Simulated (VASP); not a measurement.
# TiS (P-6m2) in VASP: further runs, part 2 of 2

VASP 6.6.1. Earlier steps stand in the parts before.

## 3. Phonons, PBEsol+U

File POSCAR:

```
TiS
1.0
    3.2671707815      0.0000000000      0.0000000000
   -1.6335853908      2.8294528953      0.0000000000
    0.0000000000      0.0000000000      3.2170621100
Ti S
1 1
Direct
    0.6666666667      0.3333333333      0.0000000000
    0.0000000000      0.0000000000      0.5000000000
```

File INCAR.step1:

```
  ALGO = Normal
  EDIFF = 1E-8
  EDIFFG = -0.002
  ENCUT = 450
  GGA = PS
  IBRION = 2
  ISIF = 3
  ISMEAR = -1
  LASPH = True
  LCHARG = False
  LDAU = True
  LDAUJ = 0 0
  LDAUL = 2 -1
  LDAUPRINT = 1
  LDAUTYPE = 2
  LDAUU = 5.3 0
  LMAXMIX = 4
  LREAL = False
  LWAVE = False
  NELM = 60
  NSW = 40
  PREC = Accurate
  SIGMA = 0.02
```

File INCAR.step2:

```
  ALGO = Normal
  EDIFF = 1E-8
  ENCUT = 450
  GGA = PS
  IBRION = 6
  ISIF = 2
  ISMEAR = -1
  LASPH = True
  LCHARG = False
  LDAU = True
  LDAUJ = 0 0
  LDAUL = 2 -1
  LDAUPRINT = 1
  LDAUTYPE = 2
  LDAUU = 5.3 0
  LMAXMIX = 4
  LREAL = False
  LWAVE = False
  NELM = 60
  NFREE = 2
  NSW = 1
  POTIM = 0.015
  PREC = Accurate
  SIGMA = 0.02
```

File KPOINTS:

```
k-points
0
Gamma
  7 7 6
```

Potentials or basis: VASP PAW PBE potentials, release 64 (Ti, S).

On the command line:

```
cat potpaw_PBE.64/Ti/POTCAR potpaw_PBE.64/S/POTCAR > POTCAR
cp INCAR.step1 INCAR
mpirun -np 1 vasp_std > vasp.out
cp CONTCAR POSCAR
cp INCAR.step2 INCAR
mpirun -np 1 vasp_std > vasp.out
```

OUTCAR:

```text
EDIFF = 1E-8
   ENCUT = 450
   GGA = PS
   IBRION = 6
   ISIF = 2
   ISMEAR = -1
   LASPH = True
   LREAL = False
   NELM = 60
   NFREE = 2
   NSW = 1
   POTIM = 0.015
   PREC = Accurate

 ion  position               nearest neighbor table
   1  0.667  0.333  0.000-   2 2.53   2 2.53   2 2.53   2 2.53   2 2.53   2 2.53
   2  0.000  0.000  0.500-   1 2.53   1 2.53   1 2.53   1 2.53   1 2.53   1 2.53

  LATTYP: Found a hexagonal cell.
 ALAT       =     3.3406131011
 C/A-ratio  =     0.9825126830

  Lattice vectors:

 A1 = (   3.3406131011,  -0.0000000000,   0.0000000000)
 A2 = (  -1.6703065506,   2.8930558098,   0.0000000000)
 A3 = (   0.0000000000,   0.0000000000,   3.2821947407)

Analysis of symmetry for initial positions (statically):
=====================================================================
 Subroutine PRICEL returns:
 Original cell was already a primitive cell.

 Routine SETGRP: Setting up the symmetry group for a
 hexagonal supercell.

 Subroutine GETGRP returns: Found 12 space group operations
 (whereof 12 operations were pure point group operations)
 out of a pool of 24 trial point group operations.

The static configuration has the point symmetry D_3h.

Analysis of symmetry for dynamics (positions and initial velocities):
=====================================================================
 Subroutine PRICEL returns:
 Original cell was already a primitive cell.

 Routine SETGRP: Setting up the symmetry group for a
 hexagonal supercell.

 Subroutine GETGRP returns: Found 12 space group operations
 (whereof 12 operations were pure point group operations)
 out of a pool of 24 trial point group operations.

The dynamic configuration has the point symmetry D_3h.
[... 482 lines left out ...]
      3       3.4321      2.00000
      4       3.5453      2.00000
      5       4.4607      2.00000
      6       8.1667      0.00000
      7       8.1667      0.00000
      8       8.7915      0.00000
      9       8.7915      0.00000
[... 265 lines left out ...]
 k-point    24 :       0.2857    0.2857    0.3333
  band No.  band energies     occupation
      1      -6.9670      2.00000
      2       0.4643      2.00000
      3       0.8801      2.00000
      4       1.4208      2.00000
      5       6.1443      2.00000
      6       7.9666      0.00000
      7       8.6032      0.00000
      8       8.9676      0.00000
      9       9.6698      0.00000

 [... further k-points ...]

--------------------------------------- Ionic step        9  -------------------------------------------

------------------------ aborting loop because EDIFF is reached ----------------------------------------

  FORCE on cell =-STRESS in cart. coord.  units (eV):
  Direction    XX          YY          ZZ          XY          YZ          ZX
  --------------------------------------------------------------------------------------
  -------------------------------------------------------------------------------------
  Total        0.0020174      0.0020174      0.0062228     -0.0000000      0.0000000      0.0000000
  in kB        0.1018977      0.1018977      0.3143035     -0.0000000      0.0000000      0.0000000
  external PRESSURE =       0.1726997 kB  Pullay stress =       0.0000000 kB
[... 17 lines left out ...]
  FREE ENERGIE OF THE ION-ELECTRON SYSTEM (eV)
  ---------------------------------------------------
  free  energy   TOTEN  =       -10.9045268595 eV

  energy  without entropy=      -10.9039729357  energy(sigma->0) =      -10.90424990

 INTERNAL STRAIN TENSORS FROM DISPLACED ATOMS
 ============================================

 INTERNAL STRAIN TENSOR FOR ION    1 for displacements in x,y,z  (eV/Angst):
          X           Y           Z          XY          YZ          ZX
  --------------------------------------------------------------------------------
  x     0.00000    -0.00000     0.00000    -7.64228     0.00000     0.00000
  y    -7.64228     7.64228     0.00000    -0.00000     0.00000     0.00000
  z     0.00000     0.00000     0.00000    -0.00000    -0.00000    -0.00000

 INTERNAL STRAIN TENSOR FOR ION    2 for displacements in x,y,z  (eV/Angst):
          X           Y           Z          XY          YZ          ZX
  --------------------------------------------------------------------------------
  x    -0.00000     0.00000     0.00000     7.64138     0.00000     0.00000
  y     7.64138    -7.64138     0.00000     0.00000     0.00000     0.00000
  z     0.00000     0.00000     0.00000     0.00000    -0.00000     0.00000

 Eigenvectors and eigenvalues of the dynamical matrix
 ----------------------------------------------------

   1 f  =    9.846537 THz    61.867618 2PiTHz  328.445126 cm-1    40.721987 meV
             X         Y         Z           dx          dy          dz
      1.670307  0.964352  0.000000    -0.360812    0.520576    0.000000
      0.000000  0.000000  1.641097     0.440814   -0.636002    0.000000
[... 21 lines left out ...]
   6 f/i=    0.001733 THz     0.010888 2PiTHz    0.057803 cm-1     0.007167 meV
             X         Y         Z           dx          dy          dz
      1.670307  0.964352  0.000000     0.000000   -0.000000    0.773764
      0.000000  0.000000  1.641097     0.000000    0.000000    0.633474

 ELASTIC MODULI CONTR FROM IONIC RELAXATION (kBar)
 Direction    XX          YY          ZZ          XY          YZ          ZX
 --------------------------------------------------------------------------------
 XX        -387.1457    387.1457     -0.0000      0.0000      0.0000      0.0000
 YY         387.1457   -387.1457      0.0000      0.0000     -0.0000     -0.0000
 ZZ          -0.0000      0.0000     -0.0000     -0.0000      0.0000      0.0000
 XY           0.0000      0.0000     -0.0000   -387.1457      0.0000      0.0000
 YZ           0.0000     -0.0000      0.0000      0.0000     -0.0000     -0.0000
 ZX           0.0000     -0.0000      0.0000      0.0000     -0.0000     -0.0000
 --------------------------------------------------------------------------------
```

OUTCAR.step1:

```text
EDIFF = 1E-8
   EDIFFG = -0.002
   ENCUT = 450
   GGA = PS
   IBRION = 2
   ISIF = 3
   ISMEAR = -1
   LASPH = True
   LREAL = False
[... 784 lines left out ...]
  -------------------------------------------------------------------------------------
  Total        0.0010272      0.0010272      0.0021359     -0.0000000      0.0000000      0.0000000
  in kB        0.0518802      0.0518802      0.1078829     -0.0000000      0.0000000      0.0000000
  external PRESSURE =       0.0705478 kB  Pullay stress =       0.0000000 kB
[... 17 lines left out ...]
  FREE ENERGIE OF THE ION-ELECTRON SYSTEM (eV)
  ---------------------------------------------------
  free  energy   TOTEN  =       -10.9046044192 eV

  energy  without entropy=      -10.9040271455  energy(sigma->0) =      -10.90431578

 reached required accuracy - stopping structural energy minimisation
```

Run time: 2.6 min. Hardware: 1 thread of Intel Xeon Platinum 8259CL at 2.50GHz (Skylake/Cascade Lake), shared host; peak memory 0.18 GiB.

These settings aren't checked as converged: the numbers below hold their error.

Results:

```yaml
Relaxed_volume: 15.86 Å³/atom
Relaxed_cell: a = 3.341 Å, b = 3.341 Å, c = 3.282 Å, α = 90.00°, β = 90.00°, γ = 120.00°
Space_group_after_relaxing_to_0.05_Å: P-6m2 (No. 187)
Highest_phonon_frequency_at_Γ_LO-TO_splitting_left_out: 328 cm⁻¹
```

Caveat: the PAW data sets were made with another functional, which shifts forces and pressure a little.

## 4. Single point, RPBE+D3+U, collinear spin, random start

File INCAR:

```
SYSTEM = TiS
ALGO = Fast
EDIFF = 1E-6
ENCUT = 520
GGA = RP
ISIF = 2
ISMEAR = -1
ISPIN = 2
IVDW = 11
LASPH = .TRUE.
LCHARG = .FALSE.
LDAU = .TRUE.
LDAUJ = 0.5 0
LDAUL = 2 -1
LDAUPRINT = 1
LDAUTYPE = 2
LDAUU = 4.5 0
LMAXMIX = 4
LORBIT = 11
LREAL = .FALSE.
LWAVE = .FALSE.
MAGMOM = -1 0
NELM = 80
NUPDOWN = 0
PREC = Accurate
SIGMA = 0.02
```

File KPOINTS:

```
k-points
0
G
  9 9 8
  0 0 0
```

POSCAR is that of step 3.

Potentials or basis: VASP PAW PBE potentials, release 64 (Ti_sv, S).

On the command line:

```
cat potpaw_PBE.64/Ti_sv/POTCAR potpaw_PBE.64/S/POTCAR > POTCAR
mpirun -np 1 vasp_std > vasp.out
```

Wall time 59 s (1 thread of Intel Xeon Platinum 8259CL at 2.50GHz (Skylake/Cascade Lake), shared host); peak memory 0.19 GiB.

The run converged. Its results:

```yaml
Free_energy: -12.0346 eV
Pressure: 4.4 GPa
Net_moment: 0.00 μB per cell
Valence_electrons_inside_the_program's_atomic_spheres: Ti 10.15; S 3.81
Dispersion_energy_per_atom: -0.533 eV
```

Stress tensor (GPa, compression positive):
```
4.15 0.00 0.00
0.00 4.15 0.00
0.00 0.00 4.85
```

Eigenvalues of the final occupation matrices:
| site | spin | trace | eigenvalues |
| --- | --- | --- | --- |
| site 1 d | 1 | 0.93 | 0.14 0.14 0.21 0.21 0.23 |
| site 1 d | 2 | 0.93 | 0.14 0.14 0.21 0.21 0.23 |

Caveat: the PAW data sets were made with another functional, which shifts forces and pressure a little; the total moment is fixed, so each spin has its own Fermi level.
